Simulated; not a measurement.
Set up this calculation, as the native input.

| Item | Value |
| --- | --- |
| Task | single point |
| Functional | PBE |
| Potentials or basis | built-in PAW |
| Cutoff | 420 eV (not typed: the program's choice for these potentials) |
| k mesh | 11 × 11 × 3 |
| Occupations | fermi-dirac, width 0.05 eV |
| Spin | no spin polarisation |

The system is NbRu3.

```
Ru Nb
1.0
     2.77506    0.00000    0.00000
    -1.38753    2.40327    0.00000
     0.00000    0.00000    9.01327
Ru Nb
3 1
Cartesian
  0.0000 1.6022 2.1190
  0.0000 1.6022 6.8943
  0.0000 0.0000 0.0000
  0.0000 0.0000 4.5066
```

The cell comes from a database or a generator and needn't be the stable form of this composition.

These files were run (other wordings do the same):

input.yaml

```yaml
crystal:
  lattice:
    - [2.7750604702, 0.0, 0.0]
    - [-1.3875302351, 2.4032728643, 0.0]
    - [0.0, 0.0, 9.013267]
  atoms:
    - { symbol: Ru, position: [0.3333333333, 0.6666666667, 0.235094] }
    - { symbol: Ru, position: [0.3333333333, 0.6666666667, 0.764906] }
    - { symbol: Ru, position: [0.0, 0.0, 0.0] }
    - { symbol: Nb, position: [0.0, 0.0, 0.5] }
hamiltonian:
  xc: pbe
  pseudopotentials: { kind: paw }
kpoints:
  mp_grid: { grid: [11, 11, 3] }
scf:
  occupations: { method: fermi_dirac, width: 0.05 }
output:
  forces: true
  stress: true
  eigenvalues: true
```

Potentials or basis: built-in PAW.

Launch:

```console
$ dft run input.yaml --threads 2 --pin off --max-ram 5120MiB --backend cpu --events-out ev --progress --plain --runs-dir out
```

It gave:

```yaml
Pressure: -3.4 GPa
Largest_force: 0.141 eV/Å
Band_gap_on_the_k_mesh: none (metal or under the smearing width)
```

It took 1.4 s on 2 threads of Intel(R) Xeon(R) Gold 6455B (Sapphire Rapids), on a shared host, peak memory 0.37 GiB.
